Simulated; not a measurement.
**GeTe: how the settings move a single-point run**

Question: which choices in the input matter for GeTe?

Method: reference: DFT, r2SCAN, all-electron PAW with datasets made for the crystal, scalar-relativistic.

## 1. The structure to begin with

Symmetry: R3m, No. 160, trigonal system. Conventional cell: a = 5.112 Å, b = 5.112 Å, c = 8.790 Å, α = 90.00°, β = 90.00°, γ = 120.00°. Ge (site symmetry 3m) has 4 Te at 2.77 to 2.96 Å as nearest neighbours. Te (site symmetry 3m) has 4 Ge at 2.77 to 2.96 Å as nearest neighbours.

Structure file:

```
CELL_PARAMETERS angstrom
2.55586 1.47563 2.92986
-2.55586 1.47563 2.92986
0.00000 -2.95126 2.92986
ATOMIC_POSITIONS crystal
Ge 0.15745 0.15745 0.15745
Te 0.84255 0.84255 0.84255
```

## 2. The reference run

input.yaml

```yaml
crystal:
  lattice:
    - [2.5558618209, 1.4756275103, 2.9298577998]
    - [-2.5558618209, 1.4756275103, 2.9298577998]
    - [0.0, -2.9512550206, 2.9298577998]
  atoms:
    - { symbol: Ge, position: [0.157451, 0.157451, 0.157451] }
    - { symbol: Te, position: [0.842549, 0.842549, 0.842549] }
kpoints:
  mp_grid: { grid: [7, 7, 7] }
scf:
  occupations: { method: fermi_dirac, width: 0.01 }
hamiltonian:
  xc: r2scan
  pseudopotentials: { kind: all_electron, datasets: crystal, nuclear_model: point }
output:
  forces: true
  stress: true
  eigenvalues: true
  efg: { contact_densities: true }
```

Command:

```bash
> dft run input.yaml --threads 1 --pin off --max-ram 2048MiB --backend cpu --events-out ev --progress --plain --runs-dir out
```

The main lines of its log:

```text
[...]
Basis set: ecut = 240 eV, 559 PW (Γ), exchange–correlation on 90×90×90 points (27 copies of the dense FFT grid, shifted against one another)
[...]
k-points: 44 of 343 (time reversal used)
[...]
SCF iter   1: F=—  HF=-242041.611260 eV  |F-HF|=—  |Δ(HF+E_count)|=         —  Δρ=1.57e-2  dr2=1.80e-1  dr2_τ=1.19e-3  ethr=6.22e-4  ⟨swp⟩=5.0  Hψ=4448  notcnv=0
preconditioner: auto → none  [insulator: Δε(μ)=1.093 eV  Ē_g=9.225 eV  σ=0.010 eV  W_gap=1.00  n_scr=14 (ndim 8)  ℏωp=14.4 eV  f_vac=0.049  D(μ)=0.00/eV (n_scr^D=0)  ε∞_Penn≈3.4]
SCF iter   2: F=—  HF=-242041.619948 eV  |F-HF|=—  |Δ(HF+E_count)|=   8.69e-3  Δρ=7.91e-3  dr2=3.84e-2  dr2_τ=4.01e-4  ethr=6.00e-4  ⟨swp⟩=3.2  Hψ=1969  notcnv=0  defer=4
[...]
SCF iter   8: F=—  HF=-242041.630439 eV  |F-HF|=—  |Δ(HF+E_count)|=   8.05e-7  Δρ=1.89e-5  dr2=3.87e-7  dr2_τ=4.03e-9  ethr=4.32e-9  ⟨swp⟩=3.0  Hψ=1717  notcnv=0
SCF iter   9: F=-242041.630439 eV  HF=-242041.630439 eV  |F-HF|=1.55e-8  |Δ(HF+E_count)|=   2.05e-7  Δρ=3.92e-6  dr2=1.35e-8  dr2_τ=1.88e-10  ethr=1.16e-9  ⟨swp⟩=3.0  Hψ=1717  notcnv=0
[...]
SCF converged after 9 iterations
Free energy (F): -242041.630440 eV
[...]
E sigma→0 (E₀):  -242041.630440 eV
[...]
Fermi energy:    8.674603 eV
[...]
  P = ⅓ Tr σ = -0.9325 GPa (-9.325 kbar)
[...]
```

Run time: 13 s. Hardware: 1 thread of Intel Xeon 6975P-C (Granite Rapids), shared host; peak memory 0.7 GiB.

## 3. Again, with n_extra_bands 2, lower_state_search off

input.yaml, as its differences from that of step 2:

```diff
@@ -12,2 +12,4 @@
   occupations: { method: fermi_dirac, width: 0.01 }
+  n_extra_bands: 2
+  lower_state_search: "off"
 hamiltonian:
```

Command:

```bash
> dft run input.yaml --threads 1 --pin off --max-ram 2048MiB --backend cpu --events-out ev --progress --plain --runs-dir out
```

What it wrote, cut to the lines that bear on the results:

```text
[...]
scf.n_extra_bands = 2 over 15 filled bands (N_el = 30.0): the run solves 17 bands
Te: output.efg is read without spin–orbit coupling, which moves field gradients at and beside such atoms by some per cent and up to a factor of two; PAW files take it under magnetization.noncollinear and magnetization.spin_orbit
[...]
Pseudopotentials: kind: all_electron
Pseudopotential: Ge, paw, valence charge 14, recommended cutoff 240 eV (normal), Koelling and Harmon's equation, point nucleus
Pseudopotential: Te, paw, valence charge 16, recommended cutoff 240 eV (normal), Koelling and Harmon's equation, point nucleus
Functional definition: r2SCAN
[...]
Crystal: 2 atoms, lattice volume = 66.300 Å³
Basis set: ecut = 240 eV, 559 PW (Γ), exchange–correlation on 90×90×90 points (27 copies of the dense FFT grid, shifted against one another)
Bands: 17, of which v1, the nominal top of the filled ones, is band 15 counted from 1 (14 counted from 0)
Symmetry: 6 space group operations
Space group: R3m (ITA 160), of the structure as read, at distance tolerance 4.0e-5 Å
k-points: 44 of 343 (time reversal used)
[...]
SCF iter   1: F=—  HF=-242041.611218 eV  |F-HF|=—  |Δ(HF+E_count)|=         —  Δρ=1.57e-2  dr2=1.80e-1  dr2_τ=1.19e-3  ethr=6.19e-4  ⟨swp⟩=4.0  Hψ=3851  notcnv=0
[...]
E sigma→0 (E₀):  -242041.630440 eV
Past the cutoff: the bands carry plane waves up to 2.50 times it, of which those up to 1.5 times it add -0.001452 eV an atom, each by itself; the spheres take 0.000576 eV an atom off the energy for waves past 2.50 times it
Past the cutoffs: a stress includes 0.0020 GPa for waves and charges beyond them, in addition to the slope of what the spheres take
In the spheres:  the bands' charges fall short by 1.5e-6 e at most (sound up to 1e-3)
Fermi energy:    8.674614 eV
[...]
  The terms above E_closure are by the made datasets' own strengths, without shells solved beside the bands.
--- Forces (eV/Å), atoms counted from 1 ---
  atom   1  Ge     0.00000000    -0.00000000    -0.09532441
  atom   2  Te     0.00000000     0.00000000     0.09531953
[...]
--- Stress (GPa, compression-positive) ---
       -0.545528      -0.000000      -0.000000
       -0.000000      -0.545528       0.000000
       -0.000000       0.000000      -1.706482
  P = ⅓ Tr σ = -0.9325 GPa (-9.325 kbar)
--- PAW observables at the nuclei: V_zz in 10²¹ V/m², potentials from the cell's mean, atoms counted from 1 ---
  atom   1  Ge V_zz =    -5.454028   η = 0.0000   by run symmetry: allowed
            electrostatic potential = -4320.157259 V   contact ρ = 214876.222716 e/Å³
  atom   2  Te V_zz =    +0.576462   η = 0.0000   by run symmetry: allowed
            electrostatic potential = -8645.704899 V   contact ρ = 1563591.716823 e/Å³
--- Band table (eV; the first three rows and the last of 44) ---
  k-point 0: bands = ["-29.5759", "-29.5754", "-29.5754", "-29.5707", "-29.5707", "-17.3563", "-17.3563", "-17.3225", "-17.3225", "-17.3199", "-4.8850", "2.4673", "5.9610", "5.9610", "6.8763", "9.4247"]
[...]
```

It took 12 s on 1 thread of Intel Xeon 6975P-C (Granite Rapids), shared host; peak memory 0.69 GiB.

The changed input (band count and search for lower states) leaves the energy the same to the digits printed. Cost: 10 SCF cycles against 9.

## 4. Comparison

```
                                       run     ending  energy change  pressure (GPa)  gap (eV)  force (eV/Å)  cycles  time
                                 reference  converged              0            -0.9      1.00          0.10       9  13 s
1: n_extra_bands 2, lower_state_search off  converged   0.0 meV/atom            -0.9      1.00          0.10      10  12 s
```

Residual by cycle in the longest SCF loop of each run; runs are numbered as in the table. The quantity is the density residual dr2, in eV.

```
cycle  reference   run 1
    1       0.18    0.18
    2     0.0384   0.038
    3     0.0845  0.0725
    4     9.8e-4  9.9e-4
    5     1.3e-5  1.4e-5
    6     2.9e-5  1.4e-5
    7     1.4e-6  7.1e-8
    8     3.9e-7  2.0e-7
    9     1.4e-8  1.1e-7
   10          -  1.4e-9
```

What this shows: The changed input (band count and search for lower states) leaves the energy the same to the digits printed. Cost: 10 SCF cycles against 9. The sound run leaves out spin-orbit coupling, which matters for gaps with elements this heavy.
